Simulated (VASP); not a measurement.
A calculation with VASP 6.6.1 of CuO (Tenorite) (ASE script, Cartesian positions):

Contents of run.py:

```python
from ase.calculators.vasp import Vasp
from ase.dft.bandgap import bandgap
from ase.io import read

atoms = read('CuO.xyz')
calc = Vasp(
    directory='calc',
    xc='rpbe',
    pp='PBE',
    setups='minimal',
    prec='Accurate',
    encut=500,
    ediff=1e-06,
    ismear=0,
    sigma=0.1,
    lreal=False,
    lasph=True,
    nelm=80,
    algo='Fast',
    isif=2,
    lwave=False,
    lcharg=False,
    kpts=[10, 10, 5],
    gamma=True,
)
atoms.calc = calc

print('energy (eV):', atoms.get_potential_energy())
print('free energy (eV):', atoms.get_potential_energy(force_consistent=True))
print('forces (eV/A):')
print(atoms.get_forces())
print('stress (eV/A^3, Voigt):', atoms.get_stress())
print('Fermi level (eV):', calc.get_fermi_level())
gap, top, bottom = bandgap(calc)
print('band gap (eV):', gap, 'from (spin, k, band)', top, 'to', bottom)
```

The input CuO.xyz:

```xyz
4
Lattice="2.3418500000 -1.7113000000 0.0000000000 2.3418500000 1.7113000000 0.0000000000 -0.8500274268 0.0000000000 5.0578693947" Properties=species:S:1:pos:R:3 pbc="T T T"
Cu     0.7459112866     -0.8556500000      2.5289346974
Cu     1.1709250000      0.8556500000      0.0000000000
O      1.7043294299      0.2792841600      3.7934020460
O      2.1293431433     -0.2792841600      1.2644673487
```

Potentials or basis: VASP PAW PBE potentials, release 64 (Cu, O).

The run is started by

```sh
$ python run.py
```

Question: Write the same calculation in another form: native input, structure from a POSCAR.

Answer: As run:

Contents of INCAR:

```
SYSTEM = CuO
  ALGO = Normal
  EDIFF = 1E-6
  ENCUT = 500
  GGA = RP
  ISIF = 2
  ISMEAR = 0
  LASPH = .TRUE.
  LCHARG = .FALSE.
  LREAL = .FALSE.
  LWAVE = .FALSE.
  NELM = 60
  PREC = Accurate
  SIGMA = 0.1
```

The input KPOINTS:

```
k-points
0
G
  10 10 5
  0 0 0
```

The input POSCAR:

```
CuO
1.0
    2.3418500000     -1.7113000000      0.0000000000
    2.3418500000      1.7113000000      0.0000000000
   -0.8500274268      0.0000000000      5.0578693947
Cu O
2 2
Cartesian
    0.7459112866     -0.8556500000      2.5289346974
    1.1709250000      0.8556500000      0.0000000000
    1.7043294299      0.2792841600      3.7934020460
    2.1293431433     -0.2792841600      1.2644673487
```

Potentials or basis: VASP PAW PBE potentials, release 64 (Cu, O).

The run is started by

```console
$ cat potpaw_PBE.64/Cu/POTCAR potpaw_PBE.64/O/POTCAR > POTCAR
$ mpirun -np 1 vasp_std > vasp.out
```

Both were run:

|  | ASE script, Cartesian positions | native input, structure from a POSCAR |
| --- | --- | --- |
| Pressure | 11.9 GPa | 11.8 GPa |
| Largest force | 0.147 eV/Å | 0.147 eV/Å |
| Band gap on the k mesh | none (metal or under the smearing width) | none (metal or under the smearing width) |

Keys that steer only the numerical path or the files written may differ.

Caveat: the PAW data sets were made with another functional, which shifts forces and pressure a little; the run has no spin polarisation; semilocal functionals often make such compounds metallic where correlation or magnetic order opens a gap, which also shifts bond lengths.

Of two timed runs behind this (RPBE single point; inputs of 4 atoms), the shorter took 3.3 min of wall time and the longer 3.4 min, on one MPI rank of AMD EPYC 7R43 (Zen 3). The hosts were shared with other jobs.
